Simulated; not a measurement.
## Structures of LiNbO₃: which is lowest?

Plane-wave DFT with scalar-relativistic PAW potentials, cutoff 500 eV, Γ-centred meshes chosen by cell and gap, Gaussian smearing with energies taken to zero width. Every cell was relaxed (cell and atoms) in a run of its own, within the symmetry of its start. Functional: r2SCAN.

Relaxed structures (starts from databases or built by putting these elements on another compound's sites):
A. R-3, 10 atoms in the computed cell, a = 5.209 Å, c = 14.216 Å; sites (symmetry × multiplicity) Li 3. × 6, Nb 3. × 6, O 1 × 18; start: database
B. R-3c, 10 atoms in the computed cell, a = 5.185 Å, c = 13.688 Å; sites (symmetry × multiplicity) Li 32 × 6, Nb -3. × 6, O .2 × 18; start: database
C. Pm-3m, 5 atoms in the computed cell, a = 3.933 Å; sites (symmetry × multiplicity) Li m-3m × 1, Nb m-3m × 1, O 4/mm.m × 3; start: built
D. R3c, 10 atoms in the computed cell, a = 5.138 Å, c = 13.884 Å; sites (symmetry × multiplicity) Li 3. × 6, Nb 3. × 6, O 1 × 18; start: database

**Question.** Rank them by energy. Could pressure change the order?

**Answer.**
| structure | group | E − E(lowest) (meV/atom) | V (Å³/atom) | gap on mesh (eV) |
| --- | --- | --- | --- | --- |
| D | R3c | 0.0 | 10.58 | 4.04 |
| A | R-3 | 31 | 11.14 | 4.43 |
| B | R-3c | 32 | 10.62 | 2.98 |
| C | Pm-3m | 186 | 12.17 | 2.13 |

D is lowest, 31 meV/atom under A. The lowest is also the densest of these, so pressure wouldn't bring one of the others in at first order. Other structures may lie lower than all of these, and vibrations aren't counted.

Cost: 4 timed runs behind this (r2SCAN cell relaxation; inputs of 5 to 10 atoms) took 17 s to 3.5 min of wall time each, on 1 to 2 threads of various AMD EPYC, Arm Neoverse and Intel Xeon processors. Launch command of the longest: `dft run input.yaml --threads 2 --pin off --max-ram 5120MiB --backend cpu --events-out ev --progress --plain --runs-dir out`. The hosts were shared, so the times are rough. The program was a development build.
